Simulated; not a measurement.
**DyAg: how the settings move a single-point run**

Question: which choices in the input matter for DyAg?

Computed with an electronic-structure code (reference: DFT, PBE, PAW with the program's default frozen-core files, scalar-relativistic, unless a step's input says otherwise).

### Step 1. The system as given

Symmetry: Pm-3m, No. 221, cubic system. The conventional cell has a = 3.623 Å, b = 3.623 Å, c = 3.623 Å, α = 90.00°, β = 90.00°, γ = 90.00°. Around Dy (site symmetry m-3m) lie 8 Ag at 3.14 Å. Ag (site symmetry m-3m) is surrounded by 8 Dy at 3.14 Å.

As a file:

```
CELL_PARAMETERS angstrom
3.62300 0.00000 0.00000
0.00000 3.62300 0.00000
0.00000 0.00000 7.24600
ATOMIC_POSITIONS crystal
Dy 0.50000 0.50000 0.25000
Dy 0.50000 0.50000 0.75000
Ag 0.00000 0.00000 0.00000
Ag 0.00000 0.00000 0.50000
```

### Step 2. Baseline

The input, input.yaml:

```yaml
crystal:
  lattice:
    - [3.623, 0.0, 0.0]
    - [0.0, 3.623, 0.0]
    - [0.0, 0.0, 7.246]
  atoms:
    - { symbol: Dy, position: [0.5, 0.5, 0.25] }
    - { symbol: Dy, position: [0.5, 0.5, 0.75] }
    - { symbol: Ag, position: [0.0, 0.0, 0.0] }
    - { symbol: Ag, position: [0.0, 0.0, 0.5] }
kpoints:
  mp_grid: { grid: [10, 10, 5] }
scf:
  occupations: { method: fermi_dirac, width: 0.05 }
hamiltonian:
  xc: pbe
  pseudopotentials: { kind: paw }
output:
  forces: true
  stress: true
  eigenvalues: true
  write_density: true
  write_potential: true
  elf: true
  volumetric_format: npy
```

The run is started by

```sh
$ dft run input.yaml --threads 2 --pin off --max-ram 6144MiB --backend cpu --events-out ev --progress --plain --runs-dir out
```

Excerpt of the output:

```text
[...]
Basis set: ecut = 420 eV, 1841 PW (Γ), exchange–correlation on 50×50×100 points (8 copies of the dense FFT grid, shifted against one another)
[...]
k-points: 63 of 500
[...]
SCF iter   1: F=—  HF=-36385.473826 eV  |F-HF|=—  |Δ(HF+E_count)|=         —  Δρ=7.17e-3  dr2=4.07e-2  ethr=1.77e-3  ⟨swp⟩=5.7  Hψ=12170  notcnv=0
preconditioner: auto → Kerker (q_TF=auto, 2.640 Å⁻¹)  [metal: Δε(μ)=0.001 eV  Ē_g=7.483 eV  σ=0.050 eV  W_gap=0.01  n_scr=38 (ndim 8)  ℏωp=29.0 eV  f_vac=0.000  D(μ)=88.27/eV (n_scr^D=3492)]
SCF iter   2: F=—  HF=-36385.470314 eV  |F-HF|=—  |Δ(HF+E_count)|=   3.51e-3  Δρ=3.72e-3  dr2=9.33e-3  ethr=5.22e-5  ⟨swp⟩=1.8  Hψ=3940  notcnv=0  defer=4
[...]
SCF iter  11: F=—  HF=-36385.475751 eV  |F-HF|=—  |Δ(HF+E_count)|=   4.96e-6  Δρ=4.68e-5  dr2=8.83e-7  ethr=3.87e-9  ⟨swp⟩=2.0  Hψ=5575  notcnv=0  defer=4
SCF iter  12: F=-36385.475750 eV  HF=-36385.475750 eV  |F-HF|=1.02e-8  |Δ(HF+E_count)|=   3.49e-7  Δρ=9.58e-6  dr2=7.34e-8  ethr=1.28e-10  ⟨swp⟩=10.0  Hψ=25461  notcnv=0
[...]
SCF converged after 12 iterations
Free energy (F): -36385.475750 eV
[...]
E sigma→0 (E₀):  -36385.153015 eV
[...]
Fermi energy:    14.462022 eV
[...]
  P = ⅓ Tr σ = 2.4254 GPa (24.254 kbar)
[...]
```

Wall time 14 s (2 threads of Arm Neoverse V1, shared host); peak memory 0.52 GiB.

### Step 3. Variant: scf.algorithm direct_min, dispersion d4

input.yaml: that of step 2 with these lines changed.

```diff
@@ -14,2 +14,3 @@
   occupations: { method: fermi_dirac, width: 0.05 }
+  algorithm: direct_min
 hamiltonian:
@@ -17,2 +18,3 @@
   pseudopotentials: { kind: paw }
+  dispersion: d4
 output:
@@ -21,5 +23 @@
   eigenvalues: true
-  write_density: true
-  write_potential: true
-  elf: true
-  volumetric_format: npy
```

The run is started by

```sh
$ dft run input.yaml --threads 2 --pin off --max-ram 6144MiB --backend cpu --events-out ev --progress --plain --runs-dir out
```

Output:

```text
band count auto-derived: 49 (N_el = 78.0; filled up to band 39; 47 by the electrons, moments and atoms)
Engine: dft
Pseudopotentials: kind: paw
Pseudopotential: Dy, paw, valence charge 20, recommended cutoff 420 eV (normal)
Pseudopotential: Ag, paw, valence charge 19, recommended cutoff 420 eV (normal)
Functional definition: PBE
  parameter kappa = 0.804
  parameter beta = 0.06672455060314922
  exchange = pbe_x(kappa = kappa, mu = beta*pi^2/3)
  correlation = pbe_c(beta = beta)
Crystal: 4 atoms, lattice volume = 95.112 Å³
Basis set: ecut = 420 eV, 1841 PW (Γ), exchange–correlation on 50×50×100 points (8 copies of the dense FFT grid, shifted against one another)
Bands: 49, of which v1, the nominal top of the filled ones, is band 39 counted from 1 (38 counted from 0)
Symmetry: 32 space group operations
Space group: Pm-3m (ITA 221), of the structure as read, at distance tolerance 4.6e-5 Å
k-points: 63 of 500
Non-local potential: Dy, projectors of the file, l = 0: 3, l = 1: 2, l = 2: 2, l = 3: 3
Non-local potential: Ag, projectors of the file, l = 0: 3, l = 1: 2, l = 2: 2, l = 3: 1
PAW form: soft (Blöchl's): semilocal exchange-correlation on the pseudo side does not see the compensation charge
PAW one-centre angular grid: Dy, 590 points (default); XC on 64 Gauss nodes
PAW one-centre angular grid: Ag, 590 points (default); XC on 64 Gauss nodes
Initial density: superposition of atomic densities (neutral atoms: chi_scale 0, normalization atom), corrected by the library's trained network
Initial wavefunctions: pseudopotential atomic-orbital guess
Functional: x = pbe(κ = 0.804, μ = 0.2195149727645171), c = pbe(β = 0.06672455060314922)
SCF iter   1: F=—  HF=-36386.962458 eV  |F-HF|=—  |Δ(HF+E_count)|=         —  Δρ=7.26e-3  dr2=4.18e-2  ethr=1.77e-3  ⟨swp⟩=5.6  Hψ=12820  notcnv=0
preconditioner: auto → Kerker (q_TF=auto, 2.640 Å⁻¹)  [metal: Δε(μ)=0.001 eV  Ē_g=7.484 eV  σ=0.050 eV  W_gap=0.01  n_scr=38 (ndim 8)  ℏωp=29.0 eV  f_vac=0.000  D(μ)=88.28/eV (n_scr^D=3492)]
iter 2 solved again at ethr=3.97e-6 eV; its pass at ethr=5.36e-5 eV (dr2=3.10e-3 eV) is discarded
SCF iter   2: F=—  HF=-36386.963942 eV  |F-HF|=—  |Δ(HF+E_count)|=   1.48e-3  Δρ=2.36e-3  dr2=3.38e-3  ethr=3.97e-6  ⟨swp⟩=3.7  Hψ=12315  notcnv=0  defer=6
SCF iter   3: F=—  HF=-36386.965302 eV  |F-HF|=—  |Δ(HF+E_count)|=   1.36e-3  Δρ=2.85e-4  dr2=5.71e-5  ethr=3.97e-6  ⟨swp⟩=2.0  Hψ=5851  notcnv=0  defer=2
SCF iter   4: F=—  HF=-36386.965313 eV  |F-HF|=—  |Δ(HF+E_count)|=   1.10e-5  Δρ=3.75e-5  dr2=8.06e-7  ethr=7.32e-8  ⟨swp⟩=4.6  Hψ=7487  notcnv=0  defer=2
SCF iter   5: F=—  HF=-36386.965314 eV  |F-HF|=—  |Δ(HF+E_count)|=   4.56e-7  Δρ=8.90e-6  dr2=7.09e-8  ethr=1.03e-9  ⟨swp⟩=5.0  Hψ=9400  notcnv=0  defer=2
SCF iter   6: F=-36386.965314 eV  HF=-36386.965314 eV  |F-HF|=3.58e-8  |Δ(HF+E_count)|=   1.26e-8  Δρ=6.90e-6  dr2=1.51e-8  ethr=9.09e-11  ⟨swp⟩=3.0  Hψ=6529  notcnv=0  defer=1
SCF 1 converged in 6 iterations: F = -36386.965314 eV  dr2 = 1.51e-8
  Residual-converged pass: ⟨swp⟩=3.8  Hψ=8154  notcnv=0  max |occ|·‖R‖ = 6.7e-6 eV (tolerance 6.7e-6 eV)  dr2=1.55e-8  dr2_onsite=3.29e-8  max |Δocc| = 2.5e-10
SCF converged after 6 iterations
Stability not checked: this state was not tested for a lower state beside it, because a direct minimisation reached the state, and no test of it is asked (direct_minimisation; see scf.lower_state_search)
Free energy (F): -36386.965314 eV
Harris-Foulkes:  -36386.965314 eV  (|F-HF|=3.58e-8)
Internal energy: -36386.319863 eV  (E = F + TS)
E sigma→0 (E₀):  -36386.642588 eV
Entropy (-TS):   -0.645451 eV (-161.363 meV/atom)
Fermi energy:    14.462051 eV
--- Per-component energies (eV) ---
  E_band       = -460.923935
  E_kinetic    = 1780.025211
  E_local      = -11499.711956  (includes V_loc(G=0)·N_el)
  E_nonlocal   = 1756.650520
  E_hartree    = 4959.753571
  E_xc         = -731.192888
  E_vxc        = -884.671012  (∫ρ·V_xc dr)
  E_paw        = -21646.312746  (= ΣΔE_a)
  E_vpaw       = -1532.731169  (= ΣTr[D̂ρ^β])
  E_aug_tail   = 0.000608  (compensation charges beyond the density's cutoff)
  E_ewald      = -11004.042619
  E_disp       = -1.489564  (pairwise vdW)
  E_smearing   = -0.645451  (= −TS)
  E_closure    = 0.000000  (closes the sum)
  Σ components = -36386.965314   (vs F -36386.965314, Δ=0.00e0)
--- Forces (eV/Å), atoms counted from 1 ---
  atom   1  Dy     0.00000000     0.00000000     0.00000000
  atom   2  Dy     0.00000000     0.00000000     0.00000000
  atom   3  Ag    -0.00000000     0.00000000     0.00000000
  atom   4  Ag    -0.00000000     0.00000000     0.00000000
  max |Σ_I F_I| component: 1.22e-29 eV/Å
--- Stress (GPa, compression-positive) ---
        0.007656      -0.000000       0.000000
        0.000000       0.007656       0.000000
        0.000000       0.000000       0.007440
  P = ⅓ Tr σ = 0.0076 GPa (0.076 kbar)
--- Band table (eV; the first three rows and the last of 63) ---
  k-point 0: bands = ["-77.9601", "-77.9600", "-41.4191", "-41.4144", "-41.4144", "-41.4144", "-41.4141", "-41.4141", "-30.5719", "-30.5540", "-7.1110", "-6.7233", "-6.7233", "-6.7233", "-6.6955", "-6.6955", "8.3459", "9.0887", "9.0887", "9.3187", "9.6168", "9.7337", "9.7337", "9.8442", "9.8442", "9.8442", "9.9016", "11.7361", "12.3578", "14.3716", "14.3716", "14.3716", "14.3769", "14.3989", "14.3989", "14.3989", "14.3989", "14.4144", "14.4351", "14.4455", "14.4455", "14.4928", "14.4928", "15.6384", "15.9446", "15.9446", "17.0240", "17.0240", "20.1653"]
  k-point 1: bands = ["-77.9601", "-77.9600", "-41.4187", "-41.4149", "-41.4144", "-41.4144", "-41.4141", "-41.4141", "-30.5702", "-30.5557", "-7.0755", "-6.7620", "-6.7207", "-6.7207", "-6.6982", "-6.6982", "8.5104", "9.1096", "9.1486", "9.2956", "9.5594", "9.7435", "9.7435", "9.8330", "9.8330", "9.8496", "9.8960", "10.8199", "13.3597", "14.3567", "14.3791", "14.3791", "14.3999", "14.4022", "14.4047", "14.4047", "14.4103", "14.4122", "14.4315", "14.4401", "14.4401", "14.4780", "14.4780", "15.6706", "15.9181", "15.9218", "17.1982", "17.1982", "19.4836"]
  k-point 2: bands = ["-77.9601", "-77.9600", "-41.4175", "-41.4160", "-41.4143", "-41.4143", "-41.4142", "-41.4142", "-30.5657", "-30.5602", "-6.9811", "-6.8614", "-6.7137", "-6.7137", "-6.7051", "-6.7051", "8.9684", "9.1652", "9.2363", "9.3260", "9.3900", "9.7700", "9.7700", "9.8042", "9.8042", "9.8530", "9.8639", "9.8816", "14.2028", "14.3170", "14.3997", "14.3997", "14.4028", "14.4075", "14.4110", "14.4207", "14.4207", "14.4222", "14.4243", "14.4243", "14.4466", "14.4466", "14.8290", "15.6325", "15.7517", "15.8460", "17.6998", "17.6998", "18.4817"]
  k-point 62: bands = ["-77.9598", "-77.9597", "-41.4185", "-41.4185", "-41.4184", "-41.4184", "-41.4167", "-41.4153", "-30.5322", "-30.5271", "-7.0322", "-7.0322", "-7.0214", "-7.0214", "-6.8904", "-6.7814", "9.2374", "9.3841", "9.5261", "9.5261", "9.5264", "9.5264", "9.5539", "9.8797", "10.2551", "10.2602", "12.6725", "12.9178", "13.9683", "13.9683", "14.1781", "14.1781", "14.2891", "14.3209", "14.3677", "14.3677", "14.3691", "14.3691", "14.3877", "14.4171", "14.4922", "14.4970", "14.6020", "14.6020", "14.9305", "14.9305", "17.1693", "18.3641", "18.8651"]
```

Run time: 51 s. Hardware: 2 threads of Arm Neoverse V1, shared host; peak memory 1 GiB.

The energy moves by -372.4 meV/atom, nearly all of it the dispersion term itself (-372.4 meV/atom); that offset belongs to the model and is no gain or loss of stability; the pressure goes from 2.4 to 0.0 GPa.

### Step 4. Side by side

```tsv
run	ending	energy change	pressure (GPa)	gap (eV)	force (eV/Å)	cycles	time
reference	converged	0	2.4	0.00	0.00	12	14 s
1: scf.algorithm direct_min, dispersion d4	converged	-372.4 meV/atom (offset of the dispersion model)	0.0	0.00	0.00	6	51 s
```

Times don't compare one to one where runs were asked for different outputs or read a saved state (see the inputs); cycles may leave out searches for a lower state.

Residual by cycle in the longest SCF loop of each run; runs are numbered as in the table. The quantity is the density residual dr2, in eV.

```tsv
cycle	reference	run 1
1	0.0407	0.0418
2	0.00933	0.00338
3	0.00185	5.7e-5
4	0.0032	8.1e-7
5	0.154	7.1e-8
6	0.00107	1.5e-8
7	2.7e-4	-
8	2.4e-5	-
9	9.7e-6	-
10	3.0e-6	-
11	8.8e-7	-
12	7.3e-8	-
```

The energy moves by -372.4 meV/atom, nearly all of it the dispersion term itself (-372.4 meV/atom); that offset belongs to the model and is no gain or loss of stability; the pressure goes from 2.4 to 0.0 GPa. The reference leaves spin out although Dy can carry a moment, so its state need not be the lowest.
